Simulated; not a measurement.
# CoAs2 (Pnnm): reference runs

How does CoAs2 come out in PBE? The cell is run as given and disturbed.

Everything below comes from runs of the program. Logs are shortened: lines on timing, memory, paths and dates and some standing lists are left out, and cuts for length are marked.

## Step 1: Starting point

Symmetry: Pnnm, No. 58, orthorhombic system. The conventional cell has a = 5.064 Å, b = 5.856 Å, c = 3.100 Å, α = 90.00°, β = 90.00°, γ = 90.00°. As (site symmetry m) has 3 Co at 2.34 to 2.35 Å and 1 As at 2.47 Å as nearest neighbours. Co (site symmetry 2/m) is surrounded by 6 As at 2.34 to 2.35 Å.

The cell comes from a database or a generator and needn't be the stable form of this composition.

## Step 2: Single point, PBE, collinear spin, ferromagnetic start

input.yaml reads:

```yaml
crystal:
  lattice:
    - [5.06373413, 0.0, 0.0]
    - [0.0, 5.85637266, 0.0]
    - [0.0, 0.0, 3.09964675]
  atoms:
    - { symbol: As, position: [0.81274588, 0.63472964, 0.0] }
    - { symbol: As, position: [0.18725412, 0.36527036, 0.0] }
    - { symbol: As, position: [0.31274588, 0.86527036, 0.5] }
    - { symbol: As, position: [0.68725412, 0.13472964, 0.5] }
    - { symbol: Co, position: [0.0, 0.0, 0.0], spin: 2.0 }
    - { symbol: Co, position: [0.5, 0.5, 0.5], spin: 2.0 }
hamiltonian:
  xc: pbe
  pseudopotentials: { kind: paw }
magnetization:
  spin_polarized: true
kpoints:
  mp_grid: { grid: [5, 5, 9] }
scf:
  occupations: { method: fermi_dirac, width: 0.05 }
output:
  forces: true
  stress: true
  eigenvalues: true
```

Potentials or basis: built-in PAW.

Launch:

```
dft run input.yaml --threads 2 --pin off --max-ram 5120MiB --backend cpu --events-out ev --progress --plain --runs-dir out
```

The log of the run:

```text
Warning: RAYON_NUM_THREADS=2 ignored (pool sized by the plan → 2); use --threads N
Engine: dft, x86_64-unknown-linux-gnu
Pseudopotentials: kind: paw
Pseudopotential: As, paw, valence charge 15, recommended cutoff 420 eV (normal), As.paw
Pseudopotential: Co, paw, valence charge 17, recommended cutoff 420 eV (normal), Co.paw
Functional definition: PBE
  parameter kappa = 0.804
  parameter beta = 0.06672455060314922
  exchange = pbe_x(kappa = kappa, mu = beta*pi^2/3)
  correlation = pbe_c(beta = beta)
Crystal: 6 atoms, lattice volume = 91.920 Å³
Basis set: ecut = 420 eV, 1785 PW (Γ), exchange–correlation on 72×80×48 points (8 copies of the dense FFT grid, shifted against one another)
Bands: 59, of which v1, the nominal top of the filled ones, is band 47 counted from 1 (46 counted from 0)
Symmetry: 8 space group operations
Space group: Pnnm (ITA 58), of the structure as read, at distance tolerance 4.5e-5 Å
Magnetic group: BNS 58.393 (UNI 491), of the structure as read, at distance tolerance 4.5e-5 Å
k-points: 45 of 225
Non-local potential: As, projectors of the file, l = 0: 2, l = 1: 2, l = 2: 3, l = 3: 1
Non-local potential: Co, projectors of the file, l = 0: 3, l = 1: 2, l = 2: 3, l = 3: 1
PAW form: soft (Blöchl's): semilocal exchange-correlation on the pseudo side does not see the compensation charge
PAW one-centre angular grid: As, 590 points (default); XC on 64 Gauss nodes
PAW one-centre angular grid: Co, 590 points (default); XC on 64 Gauss nodes
Initial density: superposition of atomic densities (chi_scale 0.1, normalization cell)
Starting moments: Σ|m| = 4 μB on 2 of 6 sites
Initial wavefunctions: pseudopotential atomic-orbital guess
Functional: x = pbe(κ = 0.804, μ = 0.2195149727645171), c = pbe(β = 0.06672455060314922)
iter 1 solved again at ethr=1.74e-3 eV; its pass at ethr=3.10e-3 eV (dr2=1.63e0 eV) is discarded
SCF iter   1: F=—  HF=-29676.491330 eV  |F-HF|=—  |Δ(HF+E_count)|=         —  Δρ=1.20e-1 (↑1.20e-1 ↓9.60e-2)  dr2=1.66e0  dr2_m=9.34e0  M=0.572 μB ∫|m|=1.011 μB  β_m=0.30  ethr=1.74e-3  ⟨swp⟩=1.2  Hψ=23777  notcnv=0
Mixer restart at iter 1: flushing history
preconditioner: auto → Kerker (q_TF=auto, 2.738 Å⁻¹)  [metal: Δε(μ)=0.005 eV  Ē_g=9.259 eV  σ=0.050 eV  W_gap=0.02  n_scr=38 (ndim 8)  ℏωp=23.9 eV  f_vac=0.000  D(μ)=3.29/eV (n_scr^D=26)]
spin=Collinear: Kerker preconditioning applied to the charge; magnetization (m = ρ↑ − ρ↓) channel mixes plain (no charge-response kernel on spin).
SCF iter   2: F=—  HF=-29676.535750 eV  |F-HF|=—  |Δ(HF+E_count)|=   4.44e-2  Δρ=9.22e-2 (↑7.40e-2 ↓9.22e-2)  dr2=2.00e0  dr2_m=5.56e0  M=0.427 μB ∫|m|=0.761 μB  β_m=0.65  ethr=1.74e-3  ⟨swp⟩=2.0  Hψ=6420  notcnv=0
SCF iter   3: F=—  HF=-29679.618412 eV  |F-HF|=—  |Δ(HF+E_count)|=    3.08e0  Δρ=5.15e-2 (↑5.15e-2 ↓1.92e-2)  dr2=1.68e0  dr2_m=3.09e-1  M=0.144 μB ∫|m|=0.287 μB  β_m=0.61  ethr=1.74e-3  ⟨swp⟩=3.6  Hψ=12151  notcnv=0  defer=187
SCF iter   4: F=—  HF=-29678.693274 eV  |F-HF|=—  |Δ(HF+E_count)|=   9.25e-1  Δρ=1.01e-2 (↑8.82e-3 ↓1.01e-2)  dr2=6.07e-1  dr2_m=2.67e-3  M=0.032 μB ∫|m|=0.069 μB  β_m=0.66  ethr=1.74e-3  ⟨swp⟩=3.0  Hψ=11535  notcnv=0  defer=394
SCF iter   5: F=—  HF=-29678.581759 eV  |F-HF|=—  |Δ(HF+E_count)|=   1.12e-1  Δρ=9.59e-3 (↑9.59e-3 ↓7.80e-3)  dr2=1.41e-1  dr2_m=9.29e-4  M=0.024 μB ∫|m|=0.036 μB  β_m=0.83  ethr=6.46e-4  ⟨swp⟩=2.1  Hψ=6912  notcnv=0  defer=394
SCF iter   6: F=—  HF=-29678.628348 eV  |F-HF|=—  |Δ(HF+E_count)|=   4.66e-2  Δρ=7.29e-3 (↑7.29e-3 ↓6.08e-3)  dr2=9.44e-2  dr2_m=4.42e-4  M=-0.000 μB ∫|m|=0.006 μB  β_m=0.92  ethr=1.50e-4  ⟨swp⟩=2.0  Hψ=6764  notcnv=0  defer=394
SCF iter   7: F=—  HF=-29678.631685 eV  |F-HF|=—  |Δ(HF+E_count)|=   3.34e-3  Δρ=1.73e-3 (↑1.45e-3 ↓1.73e-3)  dr2=6.44e-3  dr2_m=3.82e-5  M=-0.006 μB ∫|m|=0.008 μB  β_m=0.82  ethr=1.00e-4  ⟨swp⟩=2.0  Hψ=6972  notcnv=0  defer=394
SCF iter   8: F=—  HF=-29678.631668 eV  |F-HF|=—  |Δ(HF+E_count)|=   1.72e-5  Δρ=3.38e-4 (↑2.67e-4 ↓3.38e-4)  dr2=2.07e-4  dr2_m=3.93e-5  M=-0.005 μB ∫|m|=0.006 μB  β_m=0.88  ethr=6.85e-6  ⟨swp⟩=2.0  Hψ=9995  notcnv=0  defer=394
SCF iter   9: F=—  HF=-29678.631657 eV  |F-HF|=—  |Δ(HF+E_count)|=   1.06e-5  Δρ=2.58e-4 (↑2.58e-4 ↓2.03e-4)  dr2=1.91e-4  dr2_m=8.88e-7  M=-0.001 μB ∫|m|=0.001 μB  β_m=0.94  ethr=2.21e-7  ⟨swp⟩=2.0  Hψ=8830  notcnv=0  defer=394
SCF iter  10: F=—  HF=-29678.631674 eV  |F-HF|=—  |Δ(HF+E_count)|=   1.74e-5  Δρ=1.34e-4 (↑1.34e-4 ↓1.24e-4)  dr2=4.92e-5  dr2_m=2.86e-8  M=-0.000 μB ∫|m|=0.000 μB  β_m=0.97  ethr=2.04e-7  ⟨swp⟩=1.6  Hψ=5448  notcnv=0  defer=394
SCF iter  11: F=—  HF=-29678.631675 eV  |F-HF|=—  |Δ(HF+E_count)|=   7.40e-7  Δρ=1.09e-5 (↑1.09e-5 ↓8.51e-6)  dr2=3.40e-7  dr2_m=3.16e-9  M=0.000 μB ∫|m|=0.000 μB  β_m=0.98  ethr=5.24e-8  ⟨swp⟩=2.0  Hψ=6216  notcnv=0  defer=394
SCF iter  12: F=—  HF=-29678.631675 eV  |F-HF|=—  |Δ(HF+E_count)|=   7.56e-8  Δρ=6.83e-6 (↑6.83e-6 ↓4.51e-6)  dr2=9.60e-8  dr2_m=1.38e-9  M=0.000 μB ∫|m|=0.000 μB  β_m=0.99  ethr=3.62e-10  ⟨swp⟩=2.0  Hψ=9155  notcnv=0  defer=394
SCF iter  13: F=—  HF=-29678.631675 eV  |F-HF|=—  |Δ(HF+E_count)|=   5.73e-9  Δρ=2.23e-6 (↑2.23e-6 ↓1.99e-6)  dr2=1.32e-8  dr2_m=2.63e-11  M=-0.000 μB ∫|m|=0.000 μB  β_m=1.00  ethr=1.02e-10  ⟨swp⟩=2.0  Hψ=6398  notcnv=0  defer=394
SCF iter  14: F=-29678.631675 eV  HF=-29678.631675 eV  |F-HF|=6.85e-9  |Δ(HF+E_count)|=  9.79e-10  Δρ=1.67e-6 (↑1.67e-6 ↓1.61e-6)  dr2=7.90e-9  dr2_m=1.53e-12  M=-0.000 μB ∫|m|=0.000 μB  ethr=1.40e-11  ⟨swp⟩=8.0  Hψ=17399  notcnv=0
SCF 1 converged in 14 iterations: F = -29678.631675 eV  dr2 = 7.90e-9
WARN: the starting moments were not kept: the SCF closed with an absolute magnetisation of 3.4e-6 μB, where they sum to 4 μB in size (2 sites). That is at most 0.1 of that sum. Measured as dr2_m measures the in/out step, that magnetisation stands 9.0e-12 eV from none, at or under the dr2_threshold of 1.0e-7 eV: it is no larger than a step whose dr2_m would equal this threshold. The system may hold no moment; this SCF shows only that its start led to no more than that. To try another start: raise the starting moments (crystal.atoms[].spin, magnetization.per_species, magnetization.initial_magnetization, or on a non-collinear deck that types none of these the spinor_matrix: blocks that start its atoms; where the total moment is fixed, keep their sum and leave initial_magnetization as it is; typed ones take the place of any that the run laid by itself, positive ones on a crystal's lanthanoids without a Hubbard term where scf.initial_density.shell_occupations: [] is typed) or, if the notice of its spin-set hold's release reads "site moments contracting" or "site moments show no strong build", lengthen the hold (scf.mixing.spin_hold: { on: { confirm: 4 } }). Each may lead to a state that holds a moment. A second SCF, from the converged charge density, with the starting moments and any scf.initial_density.shell_occupations laid on it anew, would have followed, and was not run: the deck does not ask for one (magnetization.retry_lost_moments is false, the default). To let it run, set magnetization.retry_lost_moments: true and run the deck again, where that key's refused combinations let it; where memory then withholds it, that run's warning says so.
SCF converged after 14 iterations
Magnetization: -0.0000 μB (47.0000 up, 47.0000 down)
Absolute magnetization: 0.0000 μB (∫|ρ↑−ρ↓|, with the PAW one-centre terms)
Spin contamination: 0.0000 ħ² per cell (⟨S²⟩ above its minimum at these occupations)
Per-site moments (μB) at R_I (Å): [(-7.723387582196244e-8, 0.9652055401707168), (-7.723387600673698e-8, 0.965205540170717), (-7.723387590561593e-8, 0.9652055401707171), (-7.723387606951017e-8, 0.965205540170717), (-1.2718912117370307e-6, 0.9652055401707168), (-1.2718912118903547e-6, 0.965205540170717)]
Free energy (F): -29678.631675 eV
Harris-Foulkes:  -29678.631675 eV  (|F-HF|=6.85e-9)
Internal energy: -29678.612279 eV  (E = F + TS)
E sigma→0 (E₀):  -29678.621977 eV
Entropy (-TS):   -0.019396 eV (-3.233 meV/atom)
Fermi energy:    14.622434 eV
--- Per-component energies (eV) ---
  E_band       = -1306.126817
  E_kinetic    = 1329.884766
  E_local      = -12523.677345  (includes V_loc(G=0)·N_el)
  E_nonlocal   = -1769.550349
  E_hartree    = 6224.053852
  E_xc         = -638.857176
  E_vxc        = -733.157793  (∫ρ·V_xc dr)
  E_paw        = -10375.883074  (= ΣΔE_a)
  E_vpaw       = -57.725395  (= ΣTr[D̂ρ^β])
  E_aug_tail   = 0.000213  (compensation charges beyond the density's cutoff)
  E_ewald      = -11924.583166
  E_smearing   = -0.019396  (= −TS)
  E_closure    = -0.000000  (closes the sum)
  Σ components = -29678.631675   (vs F -29678.631675, Δ=0.00e0)
--- Forces (eV/Å), atoms counted from 1 ---
  atom   1  As    -0.06115933     0.14809993     0.00000000
  atom   2  As     0.06115933    -0.14809993    -0.00000000
  atom   3  As    -0.06115933    -0.14809993     0.00000000
  atom   4  As     0.06115933     0.14809993    -0.00000000
  atom   5  Co     0.00000000     0.00000000    -0.00000000
  atom   6  Co     0.00000000     0.00000000    -0.00000000
  max |Σ_I F_I| component: 5.55e-17 eV/Å
--- Stress (GPa, compression-positive) ---
        4.007119       0.000000      -0.000000
        0.000000       3.337947      -0.000000
       -0.000000      -0.000000       2.614961
  P = ⅓ Tr σ = 3.3200 GPa (33.200 kbar)
--- Band table (eV; the first three rows and the last of 90) ---
  k-point 0 ↑: bands = ["-80.2344", "-80.2343", "-43.6603", "-43.6602", "-43.5135", "-43.5135", "-43.4545", "-43.4545", "-21.2659", "-21.2616", "-21.2268", "-21.2182", "-21.1909", "-21.1905", "-21.1895", "-21.1856", "-21.1586", "-21.1531", "-21.1520", "-21.1499", "-21.1479", "-21.1453", "-21.1429", "-21.1407", "-21.1227", "-21.1167", "-21.1021", "-21.0941", "-0.0374", "2.8096", "3.7731", "4.4180", "8.0522", "9.1931", "10.5487", "10.7805", "11.6012", "11.6228", "12.3712", "12.3916", "12.6054", "12.9498", "13.3307", "13.3721", "13.4543", "13.5759", "14.8187", "15.3901", "17.5957", "18.9333", "19.0250", "19.5061", "19.8323", "19.9436", "20.8010", "21.1525", "24.1131", "24.1446", "24.3217"]
  k-point 1 ↑: bands = ["-80.2343", "-80.2342", "-43.6601", "-43.6600", "-43.5134", "-43.5134", "-43.4564", "-43.4564", "-21.2640", "-21.2600", "-21.2276", "-21.2195", "-21.1909", "-21.1880", "-21.1867", "-21.1864", "-21.1583", "-21.1537", "-21.1524", "-21.1507", "-21.1485", "-21.1444", "-21.1437", "-21.1396", "-21.1223", "-21.1167", "-21.1017", "-21.0942", "0.1335", "2.9268", "3.9078", "4.5309", "8.2459", "9.3198", "10.4903", "10.9000", "11.5810", "11.6618", "12.1635", "12.4242", "12.5136", "12.8895", "13.2189", "13.2556", "13.3984", "13.4143", "14.3098", "15.5014", "16.6221", "17.9304", "18.6200", "19.0407", "19.4019", "19.8863", "21.1590", "22.5508", "22.5825", "24.5886", "25.4697"]
  k-point 2 ↑: bands = ["-80.2340", "-80.2340", "-43.6596", "-43.6595", "-43.5130", "-43.5130", "-43.4611", "-43.4611", "-21.2592", "-21.2560", "-21.2294", "-21.2229", "-21.1919", "-21.1884", "-21.1809", "-21.1797", "-21.1575", "-21.1550", "-21.1537", "-21.1526", "-21.1499", "-21.1476", "-21.1401", "-21.1366", "-21.1214", "-21.1167", "-21.1005", "-21.0946", "0.6354", "3.2247", "4.2920", "4.8432", "8.8091", "9.6021", "10.3312", "10.7537", "11.1455", "11.4999", "11.8207", "12.2237", "12.3382", "12.8225", "13.0559", "13.1305", "13.2354", "13.3149", "14.0988", "15.3326", "15.5530", "16.5790", "16.7373", "18.4741", "19.1465", "19.8134", "20.6881", "21.8533", "23.3343", "23.3962", "25.0274"]
  k-point 44 ↓: bands = ["-80.2335", "-80.2335", "-43.6587", "-43.6587", "-43.5123", "-43.5123", "-43.4698", "-43.4698", "-21.2502", "-21.2501", "-21.2302", "-21.2300", "-21.1942", "-21.1941", "-21.1686", "-21.1683", "-21.1593", "-21.1583", "-21.1546", "-21.1542", "-21.1529", "-21.1514", "-21.1292", "-21.1290", "-21.1173", "-21.1171", "-21.0990", "-21.0989", "3.0937", "3.2058", "4.9921", "5.0112", "8.3660", "8.6241", "9.1138", "9.3154", "11.4095", "11.5656", "11.6747", "11.8055", "12.5127", "12.7918", "13.0012", "13.0466", "13.7786", "13.8356", "14.1452", "14.1791", "16.2748", "16.5095", "17.1662", "17.4717", "18.1995", "18.5983", "20.5197", "20.8611", "21.2981", "21.5693", "22.5156"]
```

It took 11 s on 2 threads of Intel Xeon 6975P-C (Granite Rapids), shared host; peak memory 0.68 GiB.

What came out:

- Free energy: -29678.6317 eV
- Pressure: 3.3 GPa
- Largest force: 0.160 eV/Å
- Band gap on the k mesh: none (metal or under the smearing width)
- Net moment: 0.00 μB per cell
- Absolute moment: 0.00 μB per cell

Forces on the atoms (eV/Å):
```
As  -0.061  0.148  0.000
As   0.061 -0.148  0.000
As  -0.061 -0.148  0.000
As   0.061  0.148  0.000
Co   0.000  0.000  0.000
Co   0.000  0.000  0.000
```

Levels at points of the mesh, in eV from the Fermi level:
Spin up:
```csv
k point,band 45,band 46,band 47,band 48,band 49,band 50
"(0.00, 0.00, 0.00)",-1.17,-1.05,0.20,0.77,2.97,4.31
```
Spin down:
```
           k point  band 44  band 45  band 46  band 47  band 48  band 49  band 50  band 51
(0.00, 0.00, 0.00)    -1.25    -1.17    -1.05     0.20     0.77     2.97     4.31     4.40
```

Caveat: the starting moments collapsed, and a magnetic state may lie lower; the starting moments weren't kept.

## Step 3: Single point, PBE, collinear spin, ferromagnetic start (atoms moved at random, drawn with an rms of 0.05 Å)

input.yaml reads:

```yaml
crystal:
  lattice:
    - [5.06373413, 0.0, 0.0]
    - [0.0, 5.85637266, 0.0]
    - [0.0, 0.0, 3.09964675]
  atoms:
    - { symbol: As, position: [0.808915, 0.635273, 0.006678] }
    - { symbol: As, position: [0.180017, 0.363368, 0.015826] }
    - { symbol: As, position: [0.314244, 0.864538, 0.505174] }
    - { symbol: As, position: [0.681746, 0.128348, 0.494796] }
    - { symbol: Co, position: [0.006365, -0.000561, 0.002254], spin: 2.0 }
    - { symbol: Co, position: [0.499522, 0.500727, 0.495837], spin: 2.0 }
hamiltonian:
  xc: pbe
  pseudopotentials: { kind: paw }
magnetization:
  spin_polarized: true
kpoints:
  mp_grid: { grid: [5, 5, 9] }
scf:
  occupations: { method: fermi_dirac, width: 0.05 }
output:
  forces: true
  stress: true
  eigenvalues: true
```

Potentials or basis: built-in PAW.

Launch:

```
dft run input.yaml --threads 2 --pin off --max-ram 5120MiB --backend cpu --events-out ev --progress --plain --runs-dir out
```

Run time: 50 s. Hardware: 2 threads of Intel Xeon 6975P-C (Granite Rapids), shared host; peak memory 1 GiB.

It converged, with:

| Property | Result |
| --- | --- |
| Free energy | -29678.5811 eV |
| Pressure | 3.5 GPa |
| Largest force | 0.802 eV/Å |
| Band gap on the k mesh | none (metal or under the smearing width) |
| Net moment | 0.00 μB per cell |
| Absolute moment | 0.00 μB per cell |

Forces on the atoms (eV/Å):
```
As   0.068  0.091 -0.140
As   0.392  0.062 -0.270
As  -0.310 -0.359 -0.080
As   0.511  0.609  0.109
Co  -0.531 -0.154  0.043
Co  -0.129 -0.249  0.337
```

Stress tensor (GPa, compression positive):
```
 4.40  0.69 -0.12
 0.69  3.88  0.06
-0.12  0.06  2.24
```

Levels at points of the mesh, in eV from the Fermi level:
Spin up:
| k point | band 43 | band 44 | band 45 | band 46 | band 47 | band 48 | band 49 | band 50 | band 51 | band 52 |
| --- | --- | --- | --- | --- | --- | --- | --- | --- | --- | --- |
| (0.00, 0.00, 0.00) | -1.33 | -1.25 | -1.16 | -1.07 | 0.18 | 0.77 | 2.91 | 4.31 | 4.46 | 4.87 |
Spin down:
```
           k point  band 44  band 45  band 46  band 47  band 48  band 49  band 50  band 51
(0.00, 0.00, 0.00)    -1.25    -1.16    -1.07     0.18     0.77     2.91     4.31     4.46
```

Caveat: the starting moments collapsed, and a magnetic state may lie lower; the starting moments weren't kept.
